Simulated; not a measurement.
## Computed properties of WP2 (Cmc2_1)

All numbers come from an electronic-structure code. No magnetic order and no zero-point or thermal motion.

WP2 (started from an entry of an open crystallographic database), relaxed with r2SCAN. Space group Cmc2_1 (No. 36), orthorhombic; conventional cell a = 3.185 Å, b = 11.168 Å, c = 4.989 Å, 14.79 Å³ an atom. Around P lie 1 P at 2.16 Å and 4 W at 2.49–2.50 Å; around P lie 1 P at 2.16 Å and 3 W at 2.50–2.51 Å; around W lie 7 P at 2.49–2.51 Å.

Relaxed lattice by functional, symmetry kept:

| functional | k mesh | a (Å) | b (Å) | c (Å) | volume (Å³/atom) |
| --- | --- | --- | --- | --- | --- |
| PBE | 8×8×6 | 3.189 | 11.211 | 5.003 | 14.91 |
| r2SCAN | 8×8×6 | 3.185 | 11.168 | 4.989 | 14.79 |
| PBEsol | 8×8×6 | 3.153 | 11.127 | 4.953 | 14.48 |
| LDA | 8×8×6 | 3.137 | 11.072 | 4.931 | 14.27 |

Gaps on the r2SCAN cell, each the least over its mesh and the special points:
```tsv
level	k mesh	gap (eV)	kind	edges	least direct gap (eV)	rough cost
LDA	8×8×6	none (overlap 0.56)	–	–	–	50 core-seconds
PBE	8×8×6	none (overlap 0.56)	–	–	–	60 core-seconds
PBE+SOC	8×8×6	none (overlap 0.66)	–	–	–	4 core-minutes
r2SCAN	8×8×6	none (overlap 0.57)	–	–	–	90 core-seconds
```
All runs use a smearing of 0.02 eV.
Wave cutoffs: 420 eV, 500 eV (r2SCAN).
Points off the special ones are mesh points or PBE's searched band edges, reused at the other levels.
Costs come from shared machines and give only the order; PBE's includes the band path. The runs had 4 threads of Arm Neoverse N1, with other jobs on the host.

With r2SCAN the bands overlap by 0.57 eV (counted from 1, band 24 peaks at S and band 25 bottoms out at k = (1/4, -3/8, 0)): no gap. With PBE+SOC the bands overlap by 0.66 eV (counted from 1, band 48 peaks at S and band 49 bottoms out at k = (1/4, -3/8, 0)): no gap.

No level opens a gap, but no hybrid is among them, and semilocal functionals can close a real gap.

Only the levels marked +SOC include spin-orbit coupling.

Where bands overlap the cell is a metal at that level, and these k meshes limit energies, forces and stress.

Coordinates of k points refer to the reciprocal vectors of the primitive cell of the runs.
